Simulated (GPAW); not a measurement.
# SmAs (Fm-3m) in GPAW: convergence with k mesh

Aim: find how far k mesh must go before the results for SmAs settle, at LDA. This setting moves, with any that are tied to it; all else stays.

Everything below comes from runs of GPAW 26.7.0. Logs are shortened: lines on timing, memory, paths and dates and some standing lists are left out, and cuts for length are marked. The log counts tension as positive stress, the text compression.

### 1 The structure

Symmetry: Fm-3m, No. 225, cubic system. Conventional cell: a = 5.921 Å, b = 5.921 Å, c = 5.921 Å, α = 90.00°, β = 90.00°, γ = 90.00°. Sm (site symmetry m-3m) is surrounded by 6 As at 2.96 Å. Around As (site symmetry m-3m) lie 6 Sm at 2.96 Å.

### 2 With k mesh 2 × 2 × 2

The input, run.py:

```python
from ase.dft.bandgap import bandgap
from ase.io import read, write
from ase.units import GPa
from gpaw import GPAW, PW

atoms = read('POSCAR')
atoms.set_initial_magnetic_moments([5.0, 0.0])

calc = GPAW(mode=PW(800),
            xc='LDA',
            kpts={'size': (2, 2, 2), 'gamma': True},
            occupations={'name': 'fermi-dirac', 'width': 0.05},
            nbands=24,
            convergence={'density': 1e-05, 'energy': 1e-05},
            maxiter=100,
            txt='gpaw.txt')
atoms.calc = calc
energy = atoms.get_potential_energy()
forces = atoms.get_forces()
stress = atoms.get_stress()
calc.write('gs.gpw')
write('result.traj', atoms)
print(f'Energy: {energy:.6f} eV')
print('Forces (eV/A):')
print(forces.round(4))
print('Stress (GPa):', (stress / GPa).round(3))
print('Moments:', calc.get_magnetic_moments().round(3))
print('Fermi level:', round(calc.get_fermi_level(), 4), 'eV')
print(f'Gap: {bandgap(calc)[0]:.4f} eV, direct: {bandgap(calc, direct=True)[0]:.4f} eV')
```

The input, POSCAR:

```
SmAs
1.0
    0.0000000000      2.9605000000      2.9605000000
    2.9605000000      0.0000000000      2.9605000000
    2.9605000000      2.9605000000      0.0000000000
Sm As
1 1
Direct
    0.0000000000      0.0000000000      0.0000000000
    0.5000000000      0.5000000000      0.5000000000
```

Potentials or basis: the program's PAW data sets (release 1.2.1) made for this functional, pw.

The run is started by

```sh
> OMP_NUM_THREADS=1 python run.py
```

Wall time 22 s (1 thread of Arm Neoverse V1, shared host); peak memory 0.2 GiB.

Results:

- Free energy: -15.6848 eV
- Pressure: -1.6 GPa
- Band gap on the k mesh: none (metal or under the smearing width)
- Net moment: 5.74 μB per cell
- Site moments: Sm +5.38; As -0.09 μB

### 3 With k mesh 3 × 3 × 3

run.py, as its differences from that of step 2:

```diff
@@ -10,3 +10,3 @@
             xc='LDA',
-            kpts={'size': (2, 2, 2), 'gamma': True},
+            kpts={'size': (3, 3, 3), 'gamma': True},
             occupations={'name': 'fermi-dirac', 'width': 0.05},
```

POSCAR is that of step 2.

Potentials or basis: the program's PAW data sets (release 1.2.1) made for this functional, pw.

The run is started by

```sh
> OMP_NUM_THREADS=1 python run.py
```

Run time: 22 s. Hardware: 1 thread of Arm Neoverse V1, shared host; peak memory 0.2 GiB.

What came out:

| Quantity | Value |
| --- | --- |
| Free energy | -16.1666 eV |
| Pressure | -1.0 GPa |
| Band gap on the k mesh | none (metal or under the smearing width) |
| Net moment | 5.33 μB per cell |
| Site moments | Sm +5.28; As -0.10 μB |

### 4 With k mesh 4 × 4 × 4

run.py, as its differences from that of step 3:

```diff
@@ -10,3 +10,3 @@
             xc='LDA',
-            kpts={'size': (3, 3, 3), 'gamma': True},
+            kpts={'size': (4, 4, 4), 'gamma': True},
             occupations={'name': 'fermi-dirac', 'width': 0.05},
```

POSCAR is that of step 3.

The run is started by

```sh
> OMP_NUM_THREADS=1 python run.py
```

It took 40 s on 1 thread of Arm Neoverse V1, shared host; peak memory 0.21 GiB.

It converged, with:

| Item | Value |
| --- | --- |
| Free energy | -16.2020 eV |
| Pressure | -1.5 GPa |
| Band gap on the k mesh | none (metal or under the smearing width) |
| Net moment | 5.34 μB per cell |
| Site moments | Sm +5.28; As -0.08 μB |

### 5 With k mesh 5 × 5 × 5

run.py, as its differences from that of step 4:

```diff
@@ -10,3 +10,3 @@
             xc='LDA',
-            kpts={'size': (4, 4, 4), 'gamma': True},
+            kpts={'size': (5, 5, 5), 'gamma': True},
             occupations={'name': 'fermi-dirac', 'width': 0.05},
```

POSCAR is that of step 4.

The run is started by

```sh
> OMP_NUM_THREADS=1 python run.py
```

Run time: 45 s. Hardware: 1 thread of Arm Neoverse V1, shared host; peak memory 0.22 GiB.

Results (log left out):

* Free energy: -16.2078 eV
* Pressure: -1.8 GPa
* Band gap on the k mesh: none (metal or under the smearing width)
* Net moment: 5.32 μB per cell
* Site moments: Sm +5.27; As -0.09 μB

### 6 With k mesh 6 × 6 × 6

run.py, as its differences from that of step 5:

```diff
@@ -10,3 +10,3 @@
             xc='LDA',
-            kpts={'size': (5, 5, 5), 'gamma': True},
+            kpts={'size': (6, 6, 6), 'gamma': True},
             occupations={'name': 'fermi-dirac', 'width': 0.05},
```

POSCAR is that of step 5.

Potentials or basis: the program's PAW data sets (release 1.2.1) made for this functional, pw.

The run is started by

```sh
> OMP_NUM_THREADS=1 python run.py
```

Wall time 68 s (1 thread of Arm Neoverse V1, shared host); peak memory 0.23 GiB.

Results (log left out):

- Free energy: -16.2039 eV
- Pressure: -1.8 GPa
- Band gap on the k mesh: none (metal or under the smearing width)
- Net moment: 5.27 μB per cell
- Site moments: Sm +5.26; As -0.10 μB

### 7 With k mesh 7 × 7 × 7

run.py, as its differences from that of step 6:

```diff
@@ -10,3 +10,3 @@
             xc='LDA',
-            kpts={'size': (6, 6, 6), 'gamma': True},
+            kpts={'size': (7, 7, 7), 'gamma': True},
             occupations={'name': 'fermi-dirac', 'width': 0.05},
```

POSCAR is that of step 6.

The run is started by

```sh
> OMP_NUM_THREADS=1 python run.py
```

Run time: 82 s. Hardware: 1 thread of Arm Neoverse V1, shared host; peak memory 0.24 GiB.

It converged, with:

* Free energy: -16.2025 eV
* Pressure: -1.8 GPa
* Band gap on the k mesh: none (metal or under the smearing width)
* Net moment: 5.26 μB per cell
* Site moments: Sm +5.26; As -0.10 μB

### 8 With k mesh 9 × 9 × 9

run.py, as its differences from that of step 7:

```diff
@@ -10,3 +10,3 @@
             xc='LDA',
-            kpts={'size': (7, 7, 7), 'gamma': True},
+            kpts={'size': (9, 9, 9), 'gamma': True},
             occupations={'name': 'fermi-dirac', 'width': 0.05},
```

POSCAR is that of step 7.

The run is started by

```sh
> OMP_NUM_THREADS=1 python run.py
```

It took 2.2 min on 1 thread of Arm Neoverse V1, shared host; peak memory 0.28 GiB.

The run converged. Its results:

| Item | Value |
| --- | --- |
| Free energy | -16.2015 eV |
| Pressure | -1.8 GPa |
| Band gap on the k mesh | none (metal or under the smearing width) |
| Net moment | 5.24 μB per cell |
| Site moments | Sm +5.25; As -0.10 μB |

### 9 With k mesh 10 × 10 × 10

run.py, as its differences from that of step 8:

```diff
@@ -10,3 +10,3 @@
             xc='LDA',
-            kpts={'size': (9, 9, 9), 'gamma': True},
+            kpts={'size': (10, 10, 10), 'gamma': True},
             occupations={'name': 'fermi-dirac', 'width': 0.05},
```

POSCAR is that of step 8.

Potentials or basis: the program's PAW data sets (release 1.2.1) made for this functional, pw.

The run is started by

```sh
> OMP_NUM_THREADS=1 python run.py
```

gpaw.txt:

```text
__  _  _
 | _ |_)|_||  |
 |__||  | ||/\| - 26.7.0

Input parameters:
  mode=PW(ecut=800.0),
  convergence={'density': 1e-05, 'energy': 1e-05},
  kpts=MonkhorstPack(size=(10, 10, 10), gamma=True),
  maxiter=100,
  nbands=24,
  occupations=Occupations(name='fermi-dirac', width=0.05),
  xc=XC(name='LDA')

Diagonalizing LCAO Hamiltonian
Converting LCAO to pw mode

                As

       Sm

Atoms  # Å, Bohr magnetons
|   | symbol |        x |        y |        z |    initial magnetic moments |
|---|--------|----------|----------|----------|-----------------------------|
| 0 |     Sm | 0.000000 | 0.000000 | 0.000000 | ( 0.0000,  0.0000,  5.0000) |
| 1 |     As | 2.960500 | 2.960500 | 2.960500 | ( 0.0000,  0.0000,  0.0000) |

Unit cell  # Å
| periodic |        x |        y |        z |  lengths |    angles |
|----------|----------|----------|----------|----------|-----------|
|      yes | 0.000000 | 2.960500 | 2.960500 | 4.186779 | 60.000000 |
|      yes | 2.960500 | 0.000000 | 2.960500 | 4.186779 | 60.000000 |
|      yes | 2.960500 | 2.960500 | 0.000000 | 4.186779 | 60.000000 |

Number of symmetries: 48
Symmetry operations  # r_c * U_cc + t_c -> r_c
|    | kind |            matrix            |
|----|------|------------------------------|
|  0 |  σ   |  1, 0, 0,  1, 0,-1,  1,-1, 0 |
|  1 |  C2  |  1, 0, 0,  1,-1, 0,  1, 0,-1 |
|  2 |  E   |  1, 0, 0,  0, 1, 0,  0, 0, 1 |
|  3 |  σ   |  1, 0, 0,  0, 0, 1,  0, 1, 0 |
|  4 |  C4  |  1, 0,-1,  1, 0, 0,  1,-1, 0 |
|  5 |  S6  |  1, 0,-1,  1,-1, 0,  1, 0, 0 |
|  6 |  σ   |  1, 0,-1,  0, 1,-1,  0, 0,-1 |
|  7 |  C3  |  1, 0,-1,  0, 0,-1,  0, 1,-1 |
|  8 |  S6  |  1,-1, 0,  1, 0, 0,  1, 0,-1 |
|  9 |  C4  |  1,-1, 0,  1, 0,-1,  1, 0, 0 |
| 10 |  C3  |  1,-1, 0,  0,-1, 1,  0,-1, 0 |
| 11 |  σ   |  1,-1, 0,  0,-1, 0,  0,-1, 1 |
| 12 |  σ   |  0, 1, 0,  1, 0, 0,  0, 0, 1 |
| 13 |  C4  |  0, 1, 0,  0, 1,-1, -1, 1, 0 |
| 14 |  C3  |  0, 1, 0,  0, 0, 1,  1, 0, 0 |
[... 172 lines left out ...]
|iter:   3| |  -16.190227 | -1.52 | -0.98 |  +4.9256|
|iter:   4| |  -17.193958 | -1.30 | -1.08 |  +4.9498|
|iter:   5| |  -16.137514 | -1.52 | -0.66 |  +5.0644|
|iter:   6| |  -16.156080 | -2.51 | -1.20 |  +5.2200|
|iter:   7| |  -16.145234 | -3.44 | -1.33 |  +5.3344|
|iter:   8| |  -16.146124 | -4.04 | -1.93 |  +5.3244|
|iter:   9| |  -16.144528 | -4.60 | -1.81 |  +5.2874|
|iter:  10| |  -16.144773 | -4.68 | -2.06 |  +5.2486|
|iter:  11| |  -16.144667 | -6.58 | -3.03 |  +5.2442|
|iter:  12| |  -16.144768c| -6.55 | -2.93 |  +5.2364|
|iter:  13| |  -16.144805c| -7.25 | -3.44 |  +5.2335|
|iter:  14| |  -16.144812c| -8.20c| -4.11 |  +5.2327|
|iter:  15| |  -16.144814c| -8.49c| -4.77 |  +5.2324|
|iter:  16| |  -16.144813c| -9.27c| -5.59c|  +5.2323|

Converged in 16 steps
Energy contributions relative to reference atoms: (reference = -344961.356915)

Energy contributions:
  Kinetic:         -14.353463
  Coulomb:          10.631944
  Zero:              1.059834
  External:          0.000000
  Xc:              -13.426736
  Entropy:          -0.112785
  Spinorbit:         0.000000
  ----------------------------
  Free energy:     -16.201206
  Extrapolated:    -16.144813

dipole moment: (-34.159290, -34.159290, -34.159290)  # |e|*Ang

Total magnetic moment: (0.000000, 0.000000, 5.232339)

Local magnetic moments
|        x |        y |         z |
|----------|----------|-----------|
| 0.000000 | 0.000000 |  5.250393 |  # Sm   0
| 0.000000 | 0.000000 | -0.103835 |  # As   1

Fermi level: 7.121
Eigenvalues  # (at kpt = [0.000, 0.000, 0.000])
| band index |      eig [eV] | occ [0-1] |      eig [eV] | occ [0-1] |
|------------|---------------|-----------|---------------|-----------|
|          0 |       -32.164 |     1.000 |       -29.846 |     1.000 |
|          1 |       -11.537 |     1.000 |        -9.797 |     1.000 |
|          2 |       -11.537 |     1.000 |        -9.797 |     1.000 |
|          3 |       -11.537 |     1.000 |        -9.797 |     1.000 |
|          4 |        -3.005 |     1.000 |        -3.054 |     1.000 |
|          5 |         6.496 |     1.000 |         7.751 |     0.000 |
[... 8 lines left out ...]
|         14 |         8.889 |     0.000 |        10.708 |     0.000 |
|         15 |         9.309 |     0.000 |        10.791 |     0.000 |
|        ... |               |           |               |           |
|         23 |        22.455 |     0.000 |        23.070 |     0.000 |

No gap
No difference between direct/indirect transitions

Forces  # eV/Ang
|       x |        y |        z |
|---------|----------|----------|
| 0.00000 | -0.00000 | -0.00000 |  # Sm   0
| 0.00000 | -0.00000 | -0.00000 |  # As   1

Stress tensor  # eV/Ang^3
|        x |         y |         z |
|----------|-----------|-----------|
| 0.011406 |  0.000000 |  0.000000 |
| 0.000000 |  0.011406 | -0.000000 |
| 0.000000 | -0.000000 |  0.011406 |

# Writing to gs.gpw (mode='')
```

It took 3.2 min on 1 thread of Arm Neoverse V1, shared host; peak memory 0.32 GiB.

Results:

| Item | Value |
| --- | --- |
| Free energy | -16.2012 eV |
| Pressure | -1.8 GPa |
| Band gap on the k mesh | none (metal or under the smearing width) |
| Net moment | 5.23 μB per cell |
| Site moments | Sm +5.25; As -0.10 μB |

### 10 Result

```csv
k mesh,"energy less the tightest run, at zero smearing (meV/atom)",pressure (GPa),largest site moment (μB),SCF cycles,CPU time (s),peak memory (GiB)
2 × 2 × 2,257.88,-1.60,5.38,19,22,0.2
3 × 3 × 3,21.03,-1.01,5.28,17,22,0.2
4 × 4 × 4,0.50,-1.52,5.28,17,40,0.21
5 × 5 × 5,-3.01,-1.76,5.27,16,45,0.22
6 × 6 × 6,-0.94,-1.84,5.26,16,67,0.23
7 × 7 × 7,-0.74,-1.83,5.26,15,82,0.24
9 × 9 × 9,-0.20,-1.83,5.25,15,130,0.28
10 × 10 × 10,0.00,-1.83,5.25,16,190,0.32
```

Against the tightest run, the energy stays within 1 meV/atom from 6 × 6 × 6 on; the pressure stays within 0.1 GPa from 5 × 5 × 5 on; the largest site moment stays within 0.02 μB from 5 × 5 × 5 on. Meshes of other sizes hit other points, so gaps and Fermi surfaces needn't settle smoothly. The tightest run that finished is the yardstick and may itself not be fully converged.

Caveats: one-centre terms of the f shell are cut off; the magnetic or orbital state may not be the lowest; spin-orbit coupling is left out, which moves the levels of the heavy elements; without U or exact exchange the f levels are misplaced, which can close gaps and shift moments and volumes.
